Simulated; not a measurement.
Crystal: Fe3Ge.

```
CELL_PARAMETERS angstrom
3.66050 0.00000 0.00000
0.00000 3.66050 0.00000
0.00000 0.00000 3.66050
ATOMIC_POSITIONS crystal
Ge 0.00000 0.00000 0.00000
Fe 0.50000 0.00000 0.50000
Fe 0.50000 0.50000 0.00000
Fe 0.00000 0.50000 0.50000
```

The cell comes from a database or a generator and needn't be the stable form of this composition.

Base run:

| Quantity | Value |
| --- | --- |
| Program | unnamed code |
| Functional | PBEsol |
| Potentials or basis | all-electron LAPW, scalar-relativistic |
| Cutoff | 258 eV (chosen from the basis error) |
| Basis error allowed | 0.002 eV/atom |
| k mesh | 7 × 7 × 7 |
| Occupations | fermi-dirac, width 0.05 eV |
| Spin | collinear spin, ferromagnetic start |
| Starting moments | [0.0, 3.0, 3.0, 3.0] μB |

Its results: pressure -11.6 GPa; net moment 6.41 μB per cell; site moments Ge -0.15; Fe +2.22 μB.

Question: After a change of settings the same cell gave: pressure -18.4 GPa; net moment 6.28 μB per cell; site moments Ge -0.12; Fe +2.15 μB. Which change was it?
A. functional from PBEsol to LDA
B. functional from PBEsol to r2SCAN
C. basis error allowed from 0.002 eV/atom to 0.001 eV/atom

Answer: A.

LDA binds more tightly than PBEsol, so the same cell stands under less pressure.

Wall-clock times with 4 atoms in the input: PBEsol single point, 11 s; LDA band structure, 18 s; PBEsol band structure, 19 s; r2SCAN band structure, 31 s. They ran on 4 threads of Arm Neoverse V1 or Arm Neoverse V2. The times give a sense of scale, and aren't a controlled comparison. The hosts were shared with other jobs. The program was a development build.
